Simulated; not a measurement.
PbIF: consecutive steps of a trajectory

These are results of DFT PBE+D3(BJ), scalar-relativistic, plane waves, PAW, not measurements. Cutoff 420 eV, shifted (0.5, 0.5, 0.5 steps) 2×2×2 k-points, Fermi–Dirac smearing of 0.1 eV. The mesh is coarse. Spin–orbit coupling is left out, which can shift energies with elements as heavy as these. No spin polarisation.

18 atoms, starting at 1.04 times the perfect crystal's volume (space group P4/nmm, the cell as given, not relaxed at this level); constant energy, velocities drawn at 1200 K, fixed cell; 15 steps of 2 fs. The run is short and not equilibrated.

Positions in Å, velocities in 0.01 Å/fs, forces in eV/Å; dE is the potential energy from the first frame shown.

```xyz
18
Lattice="-4.2932 -4.2932 0.0000 0.0000 0.0000 8.9158 -4.2932 8.5863 0.0000" Properties=species:S:1:pos:R:3:v100:R:3:forces:R:3 pbc="T T T" time_fs=10.00 dE_eV=0.0000 T_K=1132
Pb   -2.1311   -0.0113    1.4900    0.1555   -0.1105    0.2832    0.0224    0.1589   -0.1220
Pb   -2.1632    4.3143    1.4844   -0.1649    0.2090    0.2275    0.0596   -0.1102   -0.0526
Pb   -6.4368    4.3104    1.4261    0.0309    0.1712   -0.3522    0.0635   -0.0806    0.1341
Pb   -4.3203    2.1584    7.4461   -0.2694    0.1173   -0.0822    0.1380   -0.0634   -0.0130
Pb   -4.2732    6.4516    7.4621    0.1982    0.1196    0.0764   -0.0567    0.0407   -0.0813
Pb   -4.2870   -2.1369    7.4544    0.0576    0.0966    0.0010   -0.2268   -0.0240    0.0013
I    -2.1835   -0.0189    5.8851   -0.3652   -0.1901   -0.2535    0.1640   -0.0294    0.1192
I    -2.1322    4.2816    5.8996    0.1415   -0.1156   -0.1096   -0.1045    0.0018    0.0794
I    -6.5024    4.2748    5.9060   -0.6234   -0.1834   -0.0471    0.1331    0.0107    0.0550
I    -4.2583    2.1454    3.0417    0.3482   -0.0138    0.3622   -0.0221   -0.0693   -0.1691
I    -4.2699    6.4542    3.0160    0.2314    0.1428    0.1077   -0.0615   -0.0522   -0.1081
I    -4.2574   -2.1765    2.9869    0.3533   -0.2986   -0.1833   -0.1759    0.0410   -0.0811
F    -4.4349   -0.0354    0.0305   -1.3744   -0.3475    0.2977    0.2448    0.0422   -0.0492
F    -4.2963    4.1688    0.0098   -0.0051   -1.2038    0.0999    0.1531    0.2294    0.0161
F    -0.0605    0.0674   -0.0481   -0.5805    0.6315   -0.4588    0.1464   -0.2540    0.1295
F    -2.1248    2.0410   -0.1149    0.1899   -1.0368   -1.1010   -0.1683    0.0986    0.2624
F    -6.4315    2.2447   -0.0264    0.0540    0.9393   -0.2542   -0.1637   -0.2446    0.0473
F    -2.0382   -2.2677    0.0593    1.0577   -1.1609    0.5659   -0.1455    0.3043   -0.1680
18
Lattice="-4.2932 -4.2932 0.0000 0.0000 0.0000 8.9158 -4.2932 8.5863 0.0000" Properties=species:S:1:pos:R:3:v100:R:3:forces:R:3 pbc="T T T" time_fs=12.00 dE_eV=0.0607 T_K=1105
Pb   -2.1280   -0.0135    1.4957    0.1557   -0.1089    0.2820    0.0312    0.1909   -0.1274
Pb   -2.1665    4.3184    1.4889   -0.1643    0.2079    0.2271    0.0616   -0.1236   -0.0353
Pb   -6.4361    4.3138    1.4191    0.0316    0.1703   -0.3507    0.0747   -0.1204    0.1955
Pb   -4.3257    2.1607    7.4444   -0.2680    0.1166   -0.0824    0.1669   -0.0806   -0.0323
Pb   -4.2693    6.4540    7.4636    0.1976    0.1200    0.0755   -0.0620    0.0518   -0.1112
Pb   -4.2859   -2.1349    7.4544    0.0552    0.0964    0.0009   -0.2712   -0.0243   -0.0128
I    -2.1908   -0.0227    5.8801   -0.3625   -0.1906   -0.2516    0.1944   -0.0347    0.1216
I    -2.1293    4.2793    5.8975    0.1398   -0.1156   -0.1084   -0.1246    0.0018    0.0798
I    -6.5149    4.2711    5.9050   -0.6212   -0.1832   -0.0464    0.1573    0.0137    0.0492
I    -4.2513    2.1451    3.0489    0.3478   -0.0150    0.3595   -0.0251   -0.0827   -0.1852
I    -4.2652    6.4570    3.0182    0.2304    0.1420    0.1060   -0.0764   -0.0604   -0.1101
I    -4.2503   -2.1825    2.9832    0.3504   -0.2979   -0.1845   -0.2079    0.0495   -0.0798
F    -4.4622   -0.0423    0.0364   -1.3474   -0.3426    0.2918    0.2876    0.0535   -0.0666
F    -4.2963    4.1450    0.0118    0.0120   -1.1783    0.1020    0.1828    0.2745    0.0257
F    -0.0720    0.0798   -0.0572   -0.5640    0.6029   -0.4444    0.1784   -0.3089    0.1551
F    -2.1212    2.0204   -0.1366    0.1709   -1.0261   -1.0724   -0.2066    0.1119    0.3016
F    -6.4306    2.2633   -0.0314    0.0358    0.9120   -0.2494   -0.1946   -0.2924    0.0479
F    -2.0171   -2.2906    0.0704    1.0419   -1.1261    0.5464   -0.1663    0.3804   -0.2158
18
Lattice="-4.2932 -4.2932 0.0000 0.0000 0.0000 8.9158 -4.2932 8.5863 0.0000" Properties=species:S:1:pos:R:3:v100:R:3:forces:R:3 pbc="T T T" time_fs=14.00 dE_eV=0.1299 T_K=1073
Pb   -2.1248   -0.0157    1.5013    0.1560   -0.1070    0.2808    0.0404    0.2225   -0.1306
Pb   -2.1697    4.3226    1.4935   -0.1637    0.2067    0.2269    0.0602   -0.1354   -0.0135
Pb   -6.4355    4.3172    1.4121    0.0323    0.1689   -0.3486    0.0843   -0.1696    0.2658
Pb   -4.3310    2.1631    7.4428   -0.2663    0.1158   -0.0828    0.1961   -0.0996   -0.0538
Pb   -4.2653    6.4564    7.4651    0.1970    0.1205    0.0744   -0.0657    0.0634   -0.1419
Pb   -4.2848   -2.1330    7.4544    0.0525    0.0962    0.0007   -0.3142   -0.0230   -0.0275
I    -2.1980   -0.0266    5.8751   -0.3593   -0.1912   -0.2498    0.2236   -0.0399    0.1225
I    -2.1266    4.2770    5.8953    0.1377   -0.1156   -0.1072   -0.1442    0.0015    0.0804
I    -6.5273    4.2675    5.9041   -0.6187   -0.1829   -0.0456    0.1807    0.0171    0.0433
I    -4.2444    2.1448    3.0560    0.3474   -0.0163    0.3566   -0.0279   -0.0955   -0.2006
I    -4.2607    6.4598    3.0203    0.2291    0.1410    0.1043   -0.0920   -0.0678   -0.1111
I    -4.2434   -2.1885    2.9795    0.3470   -0.2971   -0.1857   -0.2386    0.0582   -0.0781
F    -4.4888   -0.0491    0.0422   -1.3161   -0.3366    0.2841    0.3287    0.0650   -0.0861
F    -4.2958    4.1217    0.0139    0.0320   -1.1481    0.1052    0.2115    0.3193    0.0374
F    -0.0831    0.0916   -0.0659   -0.5442    0.5687   -0.4274    0.2111   -0.3640    0.1802
F    -2.1179    2.0000   -0.1578    0.1479   -1.0140   -1.0400   -0.2454    0.1248    0.3367
F    -6.4301    2.2812   -0.0364    0.0145    0.8799   -0.2446   -0.2242   -0.3395    0.0460
F    -1.9965   -2.3127    0.0811    1.0241   -1.0833    0.5218   -0.1844    0.4626   -0.2691
18
Lattice="-4.2932 -4.2932 0.0000 0.0000 0.0000 8.9158 -4.2932 8.5863 0.0000" Properties=species:S:1:pos:R:3:v100:R:3:forces:R:3 pbc="T T T" time_fs=16.00 dE_eV=0.2066 T_K=1038
Pb   -2.1217   -0.0178    1.5069    0.1565   -0.1048    0.2796    0.0499    0.2533   -0.1321
Pb   -2.1730    4.3267    1.4980   -0.1632    0.2054    0.2269    0.0558   -0.1459    0.0120
Pb   -6.4348    4.3205    1.4051    0.0331    0.1671   -0.3457    0.0919   -0.2280    0.3445
Pb   -4.3363    2.1654    7.4411   -0.2643    0.1148   -0.0834    0.2257   -0.1202   -0.0773
Pb   -4.2614    6.4589    7.4665    0.1964    0.1212    0.0729   -0.0683    0.0753   -0.1732
Pb   -4.2838   -2.1311    7.4544    0.0494    0.0960    0.0004   -0.3557   -0.0203   -0.0423
I    -2.2052   -0.0304    5.8701   -0.3557   -0.1918   -0.2479    0.2513   -0.0449    0.1220
I    -2.1238    4.2747    5.8932    0.1354   -0.1156   -0.1059   -0.1632    0.0008    0.0810
I    -6.5396    4.2638    5.9032   -0.6157   -0.1826   -0.0450    0.2032    0.0211    0.0372
I    -4.2374    2.1444    3.0631    0.3470   -0.0179    0.3534   -0.0308   -0.1075   -0.2157
I    -4.2561    6.4627    3.0224    0.2276    0.1399    0.1027   -0.1080   -0.0745   -0.1110
I    -4.2365   -2.1944    2.9758    0.3431   -0.2961   -0.1869   -0.2677    0.0670   -0.0760
F    -4.5148   -0.0558    0.0478   -1.2807   -0.3294    0.2742    0.3684    0.0762   -0.1076
F    -4.2950    4.0990    0.0160    0.0549   -1.1134    0.1097    0.2389    0.3635    0.0509
F    -0.0938    0.1026   -0.0743   -0.5211    0.5290   -0.4078    0.2445   -0.4186    0.2048
F    -2.1152    1.9799   -0.1782    0.1210   -1.0007   -1.0042   -0.2843    0.1375    0.3681
F    -6.4300    2.2985   -0.0412   -0.0096    0.8431   -0.2402   -0.2522   -0.3855    0.0420
F    -1.9762   -2.3339    0.0913    1.0046   -1.0318    0.4915   -0.1996    0.5509   -0.3275
18
Lattice="-4.2932 -4.2932 0.0000 0.0000 0.0000 8.9158 -4.2932 8.5863 0.0000" Properties=species:S:1:pos:R:3:v100:R:3:forces:R:3 pbc="T T T" time_fs=18.00 dE_eV=0.2896 T_K=1000
Pb   -2.1186   -0.0198    1.5125    0.1570   -0.1023    0.2784    0.0594    0.2831   -0.1324
Pb   -2.1763    4.3308    1.5025   -0.1627    0.2040    0.2271    0.0484   -0.1555    0.0406
Pb   -6.4342    4.3239    1.3983    0.0340    0.1646   -0.3421    0.0970   -0.2952    0.4305
Pb   -4.3416    2.1677    7.4395   -0.2621    0.1135   -0.0842    0.2555   -0.1423   -0.1024
Pb   -4.2575    6.4613    7.4680    0.1958    0.1219    0.0711   -0.0700    0.0874   -0.2048
Pb   -4.2829   -2.1292    7.4544    0.0459    0.0958   -0.0001   -0.3954   -0.0163   -0.0566
I    -2.2123   -0.0342    5.8652   -0.3516   -0.1925   -0.2461    0.2775   -0.0497    0.1204
I    -2.1212    4.2723    5.8911    0.1328   -0.1156   -0.1047   -0.1813   -0.0003    0.0818
I    -6.5519    4.2602    5.9023   -0.6125   -0.1823   -0.0445    0.2250    0.0258    0.0311
I    -4.2305    2.1441    3.0702    0.3465   -0.0196    0.3500   -0.0338   -0.1187   -0.2302
I    -4.2515    6.4654    3.0244    0.2258    0.1387    0.1010   -0.1243   -0.0806   -0.1101
I    -4.2296   -2.2003    2.9720    0.3388   -0.2950   -0.1880   -0.2953    0.0758   -0.0737
F    -4.5401   -0.0623    0.0531   -1.2413   -0.3212    0.2621    0.4067    0.0869   -0.1308
F    -4.2936    4.0771    0.0183    0.0805   -1.0743    0.1157    0.2648    0.4068    0.0662
F    -0.1039    0.1127   -0.0822   -0.4945    0.4838   -0.3858    0.2784   -0.4721    0.2286
F    -2.1131    1.9600   -0.1979    0.0902   -0.9861   -0.9654   -0.3225    0.1504    0.3958
F    -6.4304    2.3150   -0.0460   -0.0366    0.8017   -0.2362   -0.2780   -0.4302    0.0363
F    -1.9563   -2.3540    0.1008    0.9837   -0.9711    0.4551   -0.2119    0.6447   -0.3903
18
Lattice="-4.2932 -4.2932 0.0000 0.0000 0.0000 8.9158 -4.2932 8.5863 0.0000" Properties=species:S:1:pos:R:3:v100:R:3:forces:R:3 pbc="T T T" time_fs=20.00 dE_eV=0.3773 T_K=961
Pb   -2.1154   -0.0219    1.5181    0.1576   -0.0995    0.2771    0.0686    0.3117   -0.1321
Pb   -2.1795    4.3348    1.5071   -0.1623    0.2025    0.2276    0.0385   -0.1643    0.0715
Pb   -6.4335    4.3271    1.3915    0.0349    0.1615   -0.3377    0.0994   -0.3700    0.5224
Pb   -4.3468    2.1699    7.4378   -0.2595    0.1121   -0.0853    0.2855   -0.1657   -0.1288
Pb   -4.2536    6.4637    7.4694    0.1951    0.1228    0.0691   -0.0714    0.0993   -0.2366
Pb   -4.2820   -2.1273    7.4544    0.0420    0.0957   -0.0007   -0.4331   -0.0113   -0.0699
I    -2.2192   -0.0381    5.8603   -0.3472   -0.1933   -0.2443    0.3019   -0.0543    0.1178
I    -2.1185    4.2700    5.8890    0.1299   -0.1156   -0.1034   -0.1986   -0.0019    0.0827
I    -6.5641    4.2565    5.9014   -0.6089   -0.1819   -0.0441    0.2462    0.0313    0.0247
I    -4.2236    2.1437    3.0771    0.3459   -0.0215    0.3464   -0.0372   -0.1287   -0.2444
I    -4.2471    6.4682    3.0264    0.2238    0.1374    0.0993   -0.1407   -0.0860   -0.1083
I    -4.2229   -2.2062    2.9683    0.3341   -0.2938   -0.1891   -0.3212    0.0847   -0.0711
F    -4.5645   -0.0686    0.0582   -1.1982   -0.3118    0.2476    0.4433    0.0969   -0.1553
F    -4.2918    4.0561    0.0207    0.1086   -1.0309    0.1232    0.2885    0.4489    0.0829
F    -0.1135    0.1219   -0.0897   -0.4645    0.4332   -0.3614    0.3125   -0.5236    0.2513
F    -2.1116    1.9404   -0.2168    0.0556   -0.9702   -0.9239   -0.3595    0.1635    0.4200
F    -6.4315    2.3305   -0.0507   -0.0660    0.7558   -0.2328   -0.3011   -0.4730    0.0295
F    -1.9368   -2.3728    0.1095    0.9617   -0.9006    0.4121   -0.2216    0.7425   -0.4562
18
Lattice="-4.2932 -4.2932 0.0000 0.0000 0.0000 8.9158 -4.2932 8.5863 0.0000" Properties=species:S:1:pos:R:3:v100:R:3:forces:R:3 pbc="T T T" time_fs=22.00 dE_eV=0.4682 T_K=919
Pb   -2.1123   -0.0238    1.5236    0.1582   -0.0965    0.2759    0.0775    0.3387   -0.1315
Pb   -2.1828    4.3389    1.5116   -0.1620    0.2009    0.2284    0.0265   -0.1726    0.1040
Pb   -6.4328    4.3303    1.3848    0.0358    0.1577   -0.3324    0.0990   -0.4502    0.6180
Pb   -4.3520    2.1721    7.4360   -0.2567    0.1104   -0.0866    0.3156   -0.1903   -0.1562
Pb   -4.2497    6.4662    7.4708    0.1944    0.1238    0.0667   -0.0728    0.1110   -0.2683
Pb   -4.2812   -2.1254    7.4544    0.0378    0.0956   -0.0014   -0.4688   -0.0056   -0.0820
I    -2.2261   -0.0420    5.8554   -0.3425   -0.1942   -0.2425    0.3243   -0.0588    0.1144
I    -2.1160    4.2677    5.8869    0.1267   -0.1156   -0.1022   -0.2147   -0.0040    0.0835
I    -6.5763    4.2529    5.9005   -0.6050   -0.1813   -0.0438    0.2667    0.0379    0.0181
I    -4.2167    2.1432    3.0840    0.3453   -0.0235    0.3426   -0.0411   -0.1374   -0.2581
I    -4.2426    6.4709    3.0284    0.2215    0.1361    0.0977   -0.1570   -0.0908   -0.1060
I    -4.2163   -2.2121    2.9645    0.3291   -0.2925   -0.1902   -0.3452    0.0936   -0.0683
F    -4.5880   -0.0748    0.0630   -1.1514   -0.3015    0.2305    0.4782    0.1059   -0.1809
F    -4.2893    4.0359    0.0232    0.1390   -0.9832    0.1326    0.3098    0.4892    0.1008
F    -0.1225    0.1301   -0.0967   -0.4311    0.3775   -0.3348    0.3463   -0.5722    0.2727
F    -2.1109    1.9212   -0.2349    0.0173   -0.9529   -0.8802   -0.3944    0.1767    0.4408
F    -6.4331    2.3452   -0.0553   -0.0976    0.7057   -0.2302   -0.3211   -0.5133    0.0221
F    -1.9178   -2.3900    0.1173    0.9388   -0.8201    0.3623   -0.2287    0.8423   -0.5234
```

Question: What is the next frame?

Answer:
```xyz
18
Lattice="-4.2932 -4.2932 0.0000 0.0000 0.0000 8.9158 -4.2932 8.5863 0.0000" Properties=species:S:1:pos:R:3:v100:R:3:forces:R:3 pbc="T T T" time_fs=24.00 dE_eV=0.5603 T_K=877
Pb   -2.1091   -0.0257    1.5291    0.1590   -0.0932    0.2747    0.0857    0.3640   -0.1311
Pb   -2.1860    4.3429    1.5162   -0.1618    0.1993    0.2296    0.0130   -0.1804    0.1375
Pb   -6.4320    4.3334    1.3782    0.0367    0.1531   -0.3261    0.0959   -0.5332    0.7146
Pb   -4.3571    2.1743    7.4343   -0.2537    0.1086   -0.0882    0.3456   -0.2155   -0.1840
Pb   -4.2458    6.4687    7.4721    0.1937    0.1249    0.0641   -0.0748    0.1220   -0.2998
Pb   -4.2805   -2.1234    7.4544    0.0333    0.0956   -0.0022   -0.5025    0.0004   -0.0922
I    -2.2329   -0.0459    5.8506   -0.3374   -0.1951   -0.2408    0.3447   -0.0630    0.1104
I    -2.1135    4.2654    5.8849    0.1233   -0.1157   -0.1009   -0.2297   -0.0068    0.0844
I    -6.5883    4.2493    5.8997   -0.6008   -0.1807   -0.0435    0.2868    0.0455    0.0112
I    -4.2098    2.1427    3.0908    0.3447   -0.0256    0.3386   -0.0455   -0.1447   -0.2714
I    -4.2382    6.4736    3.0303    0.2190    0.1347    0.0961   -0.1729   -0.0950   -0.1031
I    -4.2097   -2.2179    2.9606    0.3237   -0.2910   -0.1912   -0.3674    0.1025   -0.0655
F    -4.6105   -0.0807    0.0675   -1.1011   -0.2904    0.2108    0.5112    0.1138   -0.2069
F    -4.2862    4.0167    0.0260    0.1714   -0.9316    0.1438    0.3280    0.5272    0.1193
F    -0.1308    0.1370   -0.1031   -0.3942    0.3171   -0.3061    0.3796   -0.6170    0.2926
F    -2.1109    1.9023   -0.2520   -0.0244   -0.9343   -0.8346   -0.4266    0.1898    0.4586
F    -6.4354    2.3588   -0.0599   -0.1310    0.6517   -0.2283   -0.3372   -0.5507    0.0149
F    -1.8993   -2.4056    0.1240    0.9153   -0.7296    0.3058   -0.2339    0.9411   -0.5893
```

Cost: 1 run of about 5 core-minutes (earlier runs that led there not counted), on Intel Xeon Platinum 8259CL (Skylake/Cascade Lake) (shared hosts).